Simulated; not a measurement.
LaSb under changes of volume

One of the cells (34.170 Å³/atom); the others are scaled copies at fixed shape and fractional positions:

```
La Sb
1.0
     0.00000    3.24500    3.24500
     3.24500    0.00000    3.24500
     3.24500    3.24500    0.00000
La Sb
1 1
Direct
  0.00000 0.00000 0.00000
  0.50000 0.50000 0.50000
```

```yaml
Program: an electronic-structure code
Functional: PBEsol
Potentials_or_basis: built-in PAW
Cutoff: "420 eV (not typed: the program's choice for these potentials)"
k_mesh: 7 × 7 × 7
Occupations: fermi-dirac, width 0.05 eV
Spin: no spin polarisation
```

| volume (Å³/atom) | energy over the lowest point (meV/atom) | pressure (GPa) |
| --- | --- | --- |
| 32.120 | 12.70 | 2.8 |
| 32.803 | ? | ? |
| 33.487 | 0.00 | 0.2 |
| 34.170 | 1.62 | -0.9 |
| 34.853 | 7.84 | -2.0 |
| 35.537 | 18.16 | -2.9 |
| 36.220 | 32.18 | -3.7 |

Question: What does the run at 32.803 Å³/atom give?

Answer: Energy over the lowest point 3.51 meV/atom; pressure 1.5 GPa.

Worked out: A Birch-Murnaghan fit of order 3 (a polynomial in V^(-2/3)) to the other rows has its minimum at 33.60 Å³/atom with B0 = V·E''(V) = 58 GPa and B' = 4.4. It gives 3.50 meV/atom at 32.803 Å³/atom, against the run's 3.51, and -dE/dV = 1.5 GPa, against 1.5.

Energies are extrapolated to zero smearing.

Caveats: the PAW data sets come from PBE, with cores solved anew for the run's functional, which leaves a small shift of forces and pressure.

Time and hardware: 7 timed runs behind this (PBEsol single point; inputs of 2 atoms) took 0.67 to 1.1 s of wall time each (median 0.89 s), on 2 threads of Intel Xeon 6975P-C (Granite Rapids). Launch command: `dft run input.yaml --threads 2 --pin off --max-ram 5632MiB --backend cpu --events-out ev --progress --plain --runs-dir out`. The hosts were shared, and the program was a development build.
